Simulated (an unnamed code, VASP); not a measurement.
# NiO in VASP and in the unnamed code

Contents of INCAR:

```
SYSTEM = NiO
ALGO     = Normal         ! electronic algorithm
EDIFF    = 1E-6           ! SCF threshold, eV
ENCUT    = 520            ! plane-wave cutoff, eV
GGA      = PE             ! functional
ISIF     = 2              ! what is computed and relaxed
ISMEAR   = 0              ! smearing method
LASPH    = .True.         ! aspherical terms in the spheres
LCHARG   = .False.        ! write CHGCAR
LREAL    = .False.        ! projectors in reciprocal space
LWAVE    = .False.        ! write WAVECAR
NBANDS   = 15             ! bands
NELM     = 100            ! most SCF steps
PREC     = Accurate       ! precision mode
SIGMA    = 0.05           ! smearing width, eV
```

The input KPOINTS:

```
k-points
0
Gamma
  14 14 14
  0 0 0
```

File POSCAR:

```
NiO
1.0
    0.0000000000      2.0656724582      2.0656724582
    2.0656724582      0.0000000000      2.0656724582
    2.0656724582      2.0656724582      0.0000000000
Ni O
1 1
Direct
    0.0000000000      0.0000000000      0.0000000000
    0.5000000000      0.5000000000      0.5000000000
```

Input for the unnamed code:

```yaml
crystal:
  lattice:
    - [0.0, 2.0656724582, 2.0656724582]
    - [2.0656724582, 0.0, 2.0656724582]
    - [2.0656724582, 2.0656724582, 0.0]
  atoms:
    - { symbol: Ni, position: [0.0, 0.0, 0.0] }
    - { symbol: O, position: [0.5, 0.5, 0.5] }
basis:
  ecutwfc: 420
  ecutrho_ratio: 4
kpoints:
  mp_grid: { grid: [14, 14, 14] }
hamiltonian:
  xc: pbe
scf:
  occupations: { method: gaussian, width: 0.05 }
output:
  forces: true
  stress: true
  eigenvalues: true
```

Alike in both runs: task single point; functional PBE; k mesh 14 × 14 × 14; occupations gaussian, width 0.05 eV; no spin polarisation.

|  | VASP | unnamed code |
| --- | --- | --- |
| version | VASP 6.6.1 | unnamed code |
| potentials or method | VASP PAW PBE potentials, release 64 (Ni, O) | scalar-relativistic, plane waves, PAW |
| plane-wave cutoff (eV) | 520 | 420 |
| valence electrons in the cell | 16 | 24 |

```csv
,VASP,unnamed code,unnamed code less VASP
gap on the k mesh at the Fermi level (eV),none,none,-
pressure (GPa),4.5,4.3,-0.20
```

A gap of «none» marks a metal or a gap that the smearing closes. The two sets of potentials don't hold the same shells in valence.

Caveats: the run has no spin polarisation; semilocal functionals often make such compounds metallic where correlation or magnetic order opens a gap, which also shifts bond lengths. Spin polarisation is off, so any magnetic state and its effect on volume and gap are missing.

How long it took:

- unnamed code: 1.5 s of wall time on 1 thread of an Intel Xeon 6975P-C (Granite Rapids), started by `dft run input.yaml --threads 1 --pin off --max-ram 2560MiB --backend cpu --events-out ev --progress --plain --runs-dir out`.

Each time is that of a single run on a host shared with other jobs, which can slow it. A time includes anything else that the run computed. The unnamed code was a development build. These times show the scale of the cost.
